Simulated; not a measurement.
# LaC2: single point with PBE

Crystal: LaC2.

```xyz
3
Lattice="-1.9670 1.9670 3.2860 1.9670 -1.9670 3.2860 1.9670 1.9670 -3.2860" Properties=species:S:1:pos:R:3 pbc="T T T"
La    0.0000    0.0000    0.0000
C     0.0000    0.0000    3.9235
C     0.0000    0.0000    2.6485
```

- Program: an electronic-structure code
- Task: single point
- Functional: PBE
- Potentials or basis: built-in PAW
- Cutoff: 420 eV (not typed: the program's choice for these potentials)
- k mesh: 10 × 10 × 10
- Occupations: gaussian, width 0.025 eV
- Spin: no spin polarisation

```json
{
  "Pressure": "2.2 GPa",
  "Largest force": "1.265 eV/Å",
  "Band gap on the k mesh": "none (metal or under the smearing width)"
}
```

Forces on the atoms (eV/Å):
```
La   0.000  0.000  0.000
C    0.000  0.000  1.265
C    0.000  0.000 -1.265
```

Stress tensor (GPa, compression positive):
```
0.88 0.00 0.00
0.00 0.88 0.00
0.00 0.00 4.92
```

Levels at points of the mesh, in eV from the Fermi level:
```csv
k point,band 8,band 9,band 10,band 11,band 12,band 13
"(0.00, 0.00, 0.00)",-3.32,-3.32,-0.06,-0.06,0.54,1.81
"(0.00, 0.00, -0.50)",-3.53,-3.20,-2.20,2.06,2.11,2.16
"(0.00, -0.50, 0.00)",-4.66,-2.34,1.04,1.47,1.94,2.33
"(-0.50, -0.50, -0.50)",-3.49,-2.76,-0.71,2.21,2.22,2.26
```

It took 2.2 s on 2 threads of Intel(R) Xeon(R) Platinum 8375C CPU @ 2.90GHz (Ice Lake) (shared host), peak memory 0.41 GiB.

Caveat: forces of over 1 eV/Å show positions far from the minimum, so gaps and moduli don't describe the material at rest. The run has no spin-orbit coupling, so splittings on La are missing.
